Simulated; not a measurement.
# Ti2AlC: moving one atom along a line

This session takes Ti2AlC and sets out to map the energy as atom 7 (C) is pushed off its site.

Computed with an electronic-structure code (DFT r2SCAN, scalar-relativistic, plane waves, PAW, unless a step's input says otherwise).

1 further run of the same task is left out (set aside as unsound or not needed). Runs told in other sessions of the task aren't counted.

### Step 1. The starting structure

Symmetry: P6_3/mmc, No. 194, hexagonal system. Conventional cell: a = 3.055 Å, b = 3.055 Å, c = 13.718 Å, α = 90.00°, β = 90.00°, γ = 120.00°. Ti (site symmetry 3m) is surrounded by 3 C at 2.10 Å. Al (site symmetry -6m2) is surrounded by 6 Ti at 2.89 Å and 6 Al at 3.05 Å. C (site symmetry -3m) is surrounded by 6 Ti at 2.10 Å.

As a file:

```cif
data_structure
_symmetry_space_group_name_H-M 'P6_3/mmc'
_symmetry_Int_Tables_number 194
_cell_length_a 3.0547
_cell_length_b 3.0547
_cell_length_c 13.7182
_cell_angle_alpha 90.000
_cell_angle_beta 90.000
_cell_angle_gamma 120.000
_cell_volume 110.86
loop_
_atom_site_label
_atom_site_type_symbol
_atom_site_symmetry_multiplicity
_atom_site_Wyckoff_symbol
_atom_site_fract_x
_atom_site_fract_y
_atom_site_fract_z
_atom_site_occupancy
Ti1 Ti 4 f 0.33333 0.66667 0.08346 1
Al1 Al 2 d 0.33333 0.66667 0.75000 1
C1 C 2 a 0.00000 0.00000 0.00000 1
```

It goes back to an entry of the Materials Project, which need not be the stable form.

It is the result of an earlier relaxation at this level (volume 13.86 Å³/atom; gap on the mesh: none (metal)).

### Step 2. Zero of energy

The reference gives a free energy of -11608.0502 eV, pressure 0.04 GPa, largest force 0.020 eV/Å and gap on the mesh none (metal). It was computed beforehand with the settings of the runs below.

### Step 3. Setting up moving one atom along a line

Atom 7 (C) is moved by x along the Cartesian unit vector (-0.500, -0.866, 0.000); the cell and all other atoms stay fixed. Forces below are components along that vector, summed over the moved atoms. In a periodic cell its images move with it.

### Step 4. At x = -0.600 Å

The input, input.yaml:

```yaml
crystal:
  lattice:
    - [3.0547420214, 0.0, 0.0]
    - [-1.5273710107, 2.6454841926, 0.0]
    - [0.0, 0.0, 13.7182337041]
  atoms:
    - { symbol: Ti, position: [0.3333333333, 0.6666666667, 0.0834562196] }
    - { symbol: Ti, position: [0.6666666667, 0.3333333333, 0.5834562196] }
    - { symbol: Ti, position: [0.6666666667, 0.3333333333, 0.9165437804] }
    - { symbol: Ti, position: [0.3333333333, 0.6666666667, 0.4165437804] }
    - { symbol: Al, position: [0.3333333333, 0.6666666667, 0.75] }
    - { symbol: Al, position: [0.6666666667, 0.3333333333, 0.25] }
    - { symbol: C, position: [0.1964159316, 0.1964159316, 0.0] }
    - { symbol: C, position: [0.0, 0.0, 0.5] }
basis:
  ecutwfc: 500
kpoints:
  mp_grid: { grid: [12, 12, 4] }
hamiltonian:
  xc: r2scan
scf:
  occupations: { method: gaussian, width: 0.15 }
output:
  forces: true
  stress: true
  eigenvalues: true
```

On the command line:

```
dft run input.yaml --threads 2 --pin off --max-ram 5120MiB --backend cpu --events-out ev --progress --plain --runs-dir out
```

The log of the run (excerpt; [...] marks lines left out):

```text
Warning: RAYON_NUM_THREADS=2 ignored (pool sized by the plan → 2); use --threads N
[...]
Pseudopotentials: kind: paw
Pseudopotential: Ti, paw, valence charge 12, recommended cutoff 500 eV (meta_gga), Ti.paw
Pseudopotential: Al, paw, valence charge 3, recommended cutoff 500 eV (meta_gga), Al.paw
Pseudopotential: C, paw, valence charge 4, recommended cutoff 500 eV (meta_gga), C.paw
Functional definition: r2SCAN
[...]
Crystal: 8 atoms, lattice volume = 110.861 Å³
Basis set: ecut = 500 eV, 2823 PW (Γ), exchange–correlation on 96×96×432 points (64 copies of the dense FFT grid, shifted against one another)
Bands: 39, of which v1, the nominal top of the filled ones, is band 31 counted from 1 (30 counted from 0)
Symmetry: 2 space group operations
Space group: C2 (ITA 5), of the structure as read, at distance tolerance 4.8e-5 Å
k-points: 164 of 576 (time reversal used)
[...]
SCF iter   1: F=—  HF=-11604.982387 eV  |F-HF|=—  |Δ(HF+E_count)|=         —  Δρ=1.63e-2  dr2=7.73e-1  dr2_τ=4.51e-1  ethr=1.77e-3  ⟨swp⟩=5.8  Hψ=26792  notcnv=0
[...]
SCF iter  10: F=-11605.124233 eV  HF=-11605.124233 eV  |F-HF|=2.84e-10  |Δ(HF+E_count)|=   3.78e-9  Δρ=7.81e-7  dr2=8.44e-10  dr2_τ=8.95e-11  ethr=1.61e-10  ⟨swp⟩=10.4  Hψ=23811  notcnv=0
[...]
SCF converged after 10 iterations
Free energy (F): -11605.124233 eV
[...]
E sigma→0 (E₀):  -11605.099937 eV
Entropy (-TS):   -0.048592 eV (-6.074 meV/atom)
Fermi energy:    11.675018 eV
[...]
--- Forces (eV/Å), atoms counted from 1 ---
  atom   1  Ti     0.01328952     5.25525193     4.33838965
  atom   2  Ti     0.00719502     0.01498290     0.13428979
  atom   3  Ti     4.54453691     2.63913503    -4.33838965
  atom   4  Ti     0.00937806     0.01372252    -0.13428979
  atom   5  Al     0.02402112     0.06826505    -0.02134243
  atom   6  Al     0.04710871     0.05493543     0.02134243
  atom   7  C     -4.64949157    -8.05315562     0.00000000
  atom   8  C      0.00395711     0.00685391    -0.00000000
[...]
--- Stress (GPa, compression-positive) ---
        7.336017      -0.026224      -7.333689
       -0.026224       7.305736       4.234107
       -7.333688       4.234107      13.524815
  P = ⅓ Tr σ = 9.3889 GPa (93.889 kbar)
--- Band table (eV; the first three rows and the last of 164) ---
[...]
```

Wall time 63 s (2 threads of Arm Neoverse V2, shared host); peak memory 1 GiB.

### Step 5. At x = 0.450 Å

input.yaml: that of step 4 with these lines changed.

```diff
@@ -12,3 +12,3 @@
     - { symbol: Al, position: [0.6666666667, 0.3333333333, 0.25] }
-    - { symbol: C, position: [0.1964159316, 0.1964159316, 0.0] }
+    - { symbol: C, position: [-0.1473119487, -0.1473119487, 0.0] }
     - { symbol: C, position: [0.0, 0.0, 0.5] }
```

On the command line:

```
dft run input.yaml --threads 2 --pin off --max-ram 5120MiB --backend cpu --events-out ev --progress --plain --runs-dir out
```

The log of the run (excerpt; [...] marks lines left out):

```text
[...]
SCF converged after 9 iterations
Free energy (F): -11606.375378 eV
[...]
E sigma→0 (E₀):  -11606.355849 eV
Entropy (-TS):   -0.039059 eV (-4.882 meV/atom)
Fermi energy:    11.642239 eV
[...]
--- Forces (eV/Å), atoms counted from 1 ---
  atom   1  Ti    -2.96693084    -2.42000302     2.34918132
  atom   2  Ti    -0.00902438    -0.01515885     0.08603149
  atom   3  Ti    -0.61231867    -3.77943899    -2.34918132
  atom   4  Ti    -0.00861576    -0.01539476    -0.08603149
  atom   5  Al    -0.04359255    -0.05084535    -0.01794369
  atom   6  Al    -0.02223709    -0.06317493     0.01794369
  atom   7  C      3.66755042     6.35238367    -0.00000000
  atom   8  C     -0.00482304    -0.00835375     0.00000000
[...]
--- Stress (GPa, compression-positive) ---
        4.262640       0.537490      -3.747868
        0.537490       4.883280       2.163832
       -3.747867       2.163832       7.263704
  P = ⅓ Tr σ = 5.4699 GPa (54.699 kbar)
--- Band table (eV; the first three rows and the last of 164) ---
[...]
```

Run time: 60 s. Hardware: 2 threads of Arm Neoverse V2, shared host; peak memory 1 GiB.

### Step 6. Point x = -0.300 Å

input.yaml: that of step 5 with these lines changed.

```diff
@@ -12,3 +12,3 @@
     - { symbol: Al, position: [0.6666666667, 0.3333333333, 0.25] }
-    - { symbol: C, position: [-0.1473119487, -0.1473119487, 0.0] }
+    - { symbol: C, position: [0.0982079658, 0.0982079658, 0.0] }
     - { symbol: C, position: [0.0, 0.0, 0.5] }
```

On the command line:

```
dft run input.yaml --threads 2 --pin off --max-ram 5120MiB --backend cpu --events-out ev --progress --plain --runs-dir out
```

The log of the run (excerpt; [...] marks lines left out):

```text
Warning: RAYON_NUM_THREADS=2 ignored (pool sized by the plan → 2); use --threads N
[...]
[... 5 set-up lines as earlier in the session ...]
[...]
Crystal: 8 atoms, lattice volume = 110.861 Å³
Basis set: ecut = 500 eV, 2823 PW (Γ), exchange–correlation on 96×96×432 points (64 copies of the dense FFT grid, shifted against one another)
Bands: 39, of which v1, the nominal top of the filled ones, is band 31 counted from 1 (30 counted from 0)
[... 2 set-up lines as earlier in the session ...]
k-points: 164 of 576 (time reversal used)
[...]
SCF converged after 9 iterations
Free energy (F): -11607.301668 eV
[...]
E sigma→0 (E₀):  -11607.285024 eV
Entropy (-TS):   -0.033290 eV (-4.161 meV/atom)
Fermi energy:    11.620886 eV
[...]
--- Forces (eV/Å), atoms counted from 1 ---
  atom   1  Ti     0.72518597     2.37126321     1.01892328
  atom   2  Ti     0.00859268     0.01249524     0.05049399
  atom   3  Ti     1.69098119     1.81366108    -1.01892328
  atom   4  Ti     0.00652486     0.01368910    -0.05049399
  atom   5  Al     0.01910275     0.04774837    -0.01264849
  atom   6  Al     0.03179993     0.04041765     0.01264849
  atom   7  C     -2.48639239    -4.30655795     0.00000000
  atom   8  C      0.00418998     0.00725725    -0.00000000
[...]
--- Stress (GPa, compression-positive) ---
        1.945696       0.393088      -1.512852
        0.393088       2.399595       0.873446
       -1.512852       0.873446       3.141807
  P = ⅓ Tr σ = 2.4957 GPa (24.957 kbar)
--- Band table (eV; the first three rows and the last of 164) ---
[...]
```

It took 60 s on 2 threads of Arm Neoverse V2, shared host; peak memory 1 GiB.

### Step 7. At x = 0.150 Å

input.yaml: that of step 6 with these lines changed.

```diff
@@ -12,3 +12,3 @@
     - { symbol: Al, position: [0.6666666667, 0.3333333333, 0.25] }
-    - { symbol: C, position: [0.0982079658, 0.0982079658, 0.0] }
+    - { symbol: C, position: [-0.0491039829, -0.0491039829, 0.0] }
     - { symbol: C, position: [0.0, 0.0, 0.5] }
@@ -26 +26,5 @@
   eigenvalues: true
+  write_density: true
+  write_potential: true
+  elf: true
+  volumetric_format: npy
```

On the command line:

```
dft run input.yaml --threads 2 --pin off --max-ram 5120MiB --backend cpu --events-out ev --progress --plain --runs-dir out
```

The log of the run (excerpt; [...] marks lines left out):

```text
[...]
SCF converged after 8 iterations
Free energy (F): -11607.862637 eV
[...]
E sigma→0 (E₀):  -11607.846675 eV
Entropy (-TS):   -0.031924 eV (-3.990 meV/atom)
Fermi energy:    11.604454 eV
[...]
--- Forces (eV/Å), atoms counted from 1 ---
  atom   1  Ti    -0.71872328    -0.98298583     0.26279793
  atom   2  Ti    -0.00367491    -0.00748645     0.02749093
  atom   3  Ti    -0.49192906    -1.11392554    -0.26279793
  atom   4  Ti    -0.00464600    -0.00692579    -0.02749093
  atom   5  Al    -0.01576017    -0.02315832    -0.00386057
  atom   6  Al    -0.01217561    -0.02522786     0.00386057
  atom   7  C      1.24965942     2.16447360    -0.00000000
  atom   8  C     -0.00273468    -0.00473661     0.00000000
[...]
--- Stress (GPa, compression-positive) ---
        0.528110       0.122661      -0.352563
        0.122661       0.669746       0.203553
       -0.352564       0.203553       0.777225
  P = ⅓ Tr σ = 0.6584 GPa (6.584 kbar)
--- Band table (eV; the first three rows and the last of 164) ---
[...]
```

Run time: 73 s. Hardware: 2 threads of Arm Neoverse V2, shared host; peak memory 1 GiB.

The maps below are laid out on this run's own conventional cell (a, b, c = 5.291, 3.055, 13.718 Å).

Density in a lattice plane of the grid's cell (edges 5.29 and 13.72 Å, at 0.000 of the third edge), which holds Ti and Al and C.

Ten even steps from ' ' (0.06 e/Å³) to '@' (8.66 e/Å³):
```
..          ==**..  
            ##@@..  
                    
                    
                    
                    
                    
            ##@@..  
..          ==**..  
....              ..
..  ..**==          
    ..@@##          
                    
                    
                    
                    
                    
    ..@@##          
..  ..**==          
....              ..
```
Columns run along the first of these edges and rows up along the second, over one cell in 10 and 20 even steps from the bottom left corner. Atoms in the plane (fractional): Ti at (0.33, 0.08), Ti at (0.67, 0.58), Ti at (0.67, 0.92), Ti at (0.33, 0.42), Al at (0.33, 0.75), Al at (0.67, 0.25), C at (0.00, 0.00), C at (0.00, 0.50).

ELF in the same plane.

Values, 12 rows by 6 columns:
```
0.63 0.29 0.41 0.25 0.02 0.25
0.40 0.65 0.88 0.47 0.09 0.24
0.31 0.33 0.21 0.55 0.64 0.53
0.40 0.65 0.88 0.47 0.09 0.24
0.63 0.30 0.42 0.25 0.02 0.25
0.00 0.73 0.08 0.18 0.08 0.73
0.63 0.25 0.02 0.25 0.42 0.30
0.40 0.24 0.09 0.47 0.88 0.65
0.31 0.53 0.64 0.55 0.21 0.33
0.40 0.24 0.09 0.47 0.88 0.65
0.63 0.25 0.02 0.25 0.41 0.29
0.05 0.72 0.08 0.22 0.08 0.72
```
Columns run along the first of these edges and rows up along the second, over one cell in 6 and 12 even steps from the bottom left corner. Atoms in the plane (fractional): Ti at (0.33, 0.08), Ti at (0.67, 0.58), Ti at (0.67, 0.92), Ti at (0.33, 0.42), Al at (0.33, 0.75), Al at (0.67, 0.25), C at (0.00, 0.00), C at (0.00, 0.50).

Both are smooth fields of the valence electrons: close to the nuclei they are not physical.

Outside the cores ELF peaks at 0.88 beside Al, off the lines to its neighbours, 1.1 Å from Al; 0.81 beside C, off the lines to its neighbours, 0.7 Å from C; 0.80 in the shell around C, 0.7 Å from C.

### Step 8. x = 0.525 Å

input.yaml: that of step 7 with these lines changed.

```diff
@@ -12,3 +12,3 @@
     - { symbol: Al, position: [0.6666666667, 0.3333333333, 0.25] }
-    - { symbol: C, position: [-0.0491039829, -0.0491039829, 0.0] }
+    - { symbol: C, position: [-0.1718639402, -0.1718639402, 0.0] }
     - { symbol: C, position: [0.0, 0.0, 0.5] }
@@ -26,5 +26 @@
   eigenvalues: true
-  write_density: true
-  write_potential: true
-  elf: true
-  volumetric_format: npy
```

On the command line:

```
dft run input.yaml --threads 2 --pin off --max-ram 5120MiB --backend cpu --events-out ev --progress --plain --runs-dir out
```

The log of the run (excerpt; [...] marks lines left out):

```text
Warning: RAYON_NUM_THREADS=2 ignored (pool sized by the plan → 2); use --threads N
[...]
[... 5 set-up lines as earlier in the session ...]
[...]
Crystal: 8 atoms, lattice volume = 110.861 Å³
Basis set: ecut = 500 eV, 2823 PW (Γ), exchange–correlation on 96×96×432 points (64 copies of the dense FFT grid, shifted against one another)
Bands: 39, of which v1, the nominal top of the filled ones, is band 31 counted from 1 (30 counted from 0)
[... 2 set-up lines as earlier in the session ...]
k-points: 164 of 576 (time reversal used)
[...]
SCF converged after 9 iterations
Free energy (F): -11605.786210 eV
[...]
E sigma→0 (E₀):  -11605.763560 eV
Entropy (-TS):   -0.045301 eV (-5.663 meV/atom)
Fermi energy:    11.660627 eV
[...]
--- Forces (eV/Å), atoms counted from 1 ---
  atom   1  Ti    -3.71154192    -2.57466972     3.27034712
  atom   2  Ti    -0.00962003    -0.01449443     0.10889925
  atom   3  Ti    -0.37395843    -4.50162445    -3.27034712
  atom   4  Ti    -0.00774253    -0.01557841    -0.10889925
  atom   5  Al    -0.04641195    -0.05315903    -0.01851973
  atom   6  Al    -0.02283109    -0.06677344     0.01851973
  atom   7  C      4.17682083     7.23446589    -0.00000000
  atom   8  C     -0.00470619    -0.00815135     0.00000000
[...]
--- Stress (GPa, compression-positive) ---
        5.729742       0.359011      -5.353429
        0.359011       6.144292       3.090804
       -5.353428       3.090803      10.113894
  P = ⅓ Tr σ = 7.3293 GPa (73.293 kbar)
--- Band table (eV; the first three rows and the last of 164) ---
[...]
```

It took 61 s on 2 threads of Arm Neoverse V2, shared host; peak memory 1 GiB.

### Step 9. x = 0.375 Å

input.yaml: that of step 8 with these lines changed.

```diff
@@ -12,3 +12,3 @@
     - { symbol: Al, position: [0.6666666667, 0.3333333333, 0.25] }
-    - { symbol: C, position: [-0.1718639402, -0.1718639402, 0.0] }
+    - { symbol: C, position: [-0.1227599573, -0.1227599573, 0.0] }
     - { symbol: C, position: [0.0, 0.0, 0.5] }
```

On the command line:

```
dft run input.yaml --threads 2 --pin off --max-ram 5120MiB --backend cpu --events-out ev --progress --plain --runs-dir out
```

The log of the run (excerpt; [...] marks lines left out):

```text
Warning: RAYON_NUM_THREADS=2 ignored (pool sized by the plan → 2); use --threads N
[...]
[... 5 set-up lines as earlier in the session ...]
[...]
Crystal: 8 atoms, lattice volume = 110.861 Å³
Basis set: ecut = 500 eV, 2823 PW (Γ), exchange–correlation on 96×96×432 points (64 copies of the dense FFT grid, shifted against one another)
Bands: 39, of which v1, the nominal top of the filled ones, is band 31 counted from 1 (30 counted from 0)
[... 2 set-up lines as earlier in the session ...]
k-points: 164 of 576 (time reversal used)
[...]
SCF converged after 9 iterations
Free energy (F): -11606.883065 eV
[...]
E sigma→0 (E₀):  -11606.865755 eV
Entropy (-TS):   -0.034620 eV (-4.327 meV/atom)
Fermi energy:    11.630122 eV
[...]
--- Forces (eV/Å), atoms counted from 1 ---
  atom   1  Ti    -2.28998084    -2.15527242     1.60548481
  atom   2  Ti    -0.00794518    -0.01509163     0.06689529
  atom   3  Ti    -0.72153025    -3.06081779    -1.60548481
  atom   4  Ti    -0.00909714    -0.01442654    -0.06689529
  atom   5  Al    -0.03842865    -0.04663428    -0.01630992
  atom   6  Al    -0.02117215    -0.05659733     0.01630992
  atom   7  C      3.09268670     5.35669050    -0.00000000
  atom   8  C     -0.00452472    -0.00783704     0.00000000
[...]
--- Stress (GPa, compression-positive) ---
        2.996644       0.507212      -2.477525
        0.507212       3.582321       1.430399
       -2.477524       1.430399       4.965234
  P = ⅓ Tr σ = 3.8481 GPa (38.481 kbar)
--- Band table (eV; the first three rows and the last of 164) ---
[...]
```

Run time: 61 s. Hardware: 2 threads of Arm Neoverse V2, shared host; peak memory 1 GiB.

### Step 10. The scan collected

The scan, with free energies counted from the undisturbed cell:

| x (Å) | ΔE (meV/cell) | force on the moved atoms (eV/Å) | pressure (GPa) |
| --- | --- | --- | --- |
| -0.600 | 2926.0 | 9.299 | 9.4 |
| -0.300 | 748.5 | 4.973 | 2.5 |
| 0.000 | 0.0 | 0.000 | 0.0 |
| 0.150 | 187.6 | -2.499 | 0.7 |
| 0.375 | 1167.1 | -6.185 | 3.8 |
| 0.450 | 1674.8 | -7.335 | 5.5 |
| 0.525 | 2264.0 | -8.354 | 7.3 |

Not run, since symmetry makes them alike: 0.600 repeats -0.600, -0.450 repeats 0.450, 0.300 repeats -0.300, -0.150 repeats 0.150. Energy, pressure and gap are the same there.

### Step 11. What came out

| quantity | value |
| --- | --- |
| force constant along x, from the points at -0.300, 0 and 0.150 Å | 16.63 eV/Å² |

**Reading.** The restoring force grows by 16.63 eV/Å per Å near the site; for the mass of C against a rigid frame that is a vibration of about 614 cm⁻¹. The step of 0.30 Å is wide, so anharmonic terms mix in. No sampled point lies below the undisturbed cell.
